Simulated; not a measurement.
Runs of the program on Bi2Pd (Urvantsevite). Symmetry: I4/mmm, No. 139, tetragonal system. The conventional cell has a = 3.362 Å, b = 3.362 Å, c = 12.983 Å, α = 90.00°, β = 90.00°, γ = 90.00°. Around Bi (site symmetry 4mm) lie 4 Pd at 2.97 Å and 4 Bi at 3.36 Å. Pd (site symmetry 4/mmm) is surrounded by 8 Bi at 2.97 Å and 4 Pd at 3.36 Å.

| task | level | cell | cutoff (eV) | basis error allowed | gap on the mesh (eV) | pressure (GPa) | largest force (eV/Å) |
| --- | --- | --- | --- | --- | --- | --- | --- |
| single point | PBEsol | as given | 228 | 0.001 eV/atom | none | -1.3 | 0.12 |
| single point | PBEsol | atoms moved at random, drawn with an rms of 0.05 Å | 241 | 0.001 eV/atom | none | -1.4 | 0.17 |
| band structure | r2SCAN | as given | 211 | 0.002 eV/atom | - | 1.3 | 0.13 |
| band structure | LDA | as given | 211 | 0.002 eV/atom | - | -3.6 | (a) |
| band structure | PBEsol | as given | 211 | 0.002 eV/atom | - | -1.3 | 0.12 |

Alike in all rows: potentials or basis all-electron LAPW, scalar-relativistic; no spin polarisation; k mesh 11 × 11 × 11; smearing fermi-dirac 0.05 eV.

Fill in the values left out.

(a) 0.28.

Caveats: spin-orbit coupling is left out, which moves the levels of the heavy elements.

A k mesh can miss the band edges, and the runs leave out spin-orbit coupling on Bi, Pd.

A gap of «none» marks a metal or a gap under the smearing width.

Wall times with 3 atoms in the input: LDA band structure, 62 s; PBEsol band structure, 68 s; r2SCAN band structure, 74 s; PBEsol single point (2 runs), 58 s to 8.4 min each. They ran on 2 threads of Arm Neoverse V1 or Arm Neoverse V2. This isn't a like-for-like benchmark. The hosts were shared with other jobs. The program was a development build.
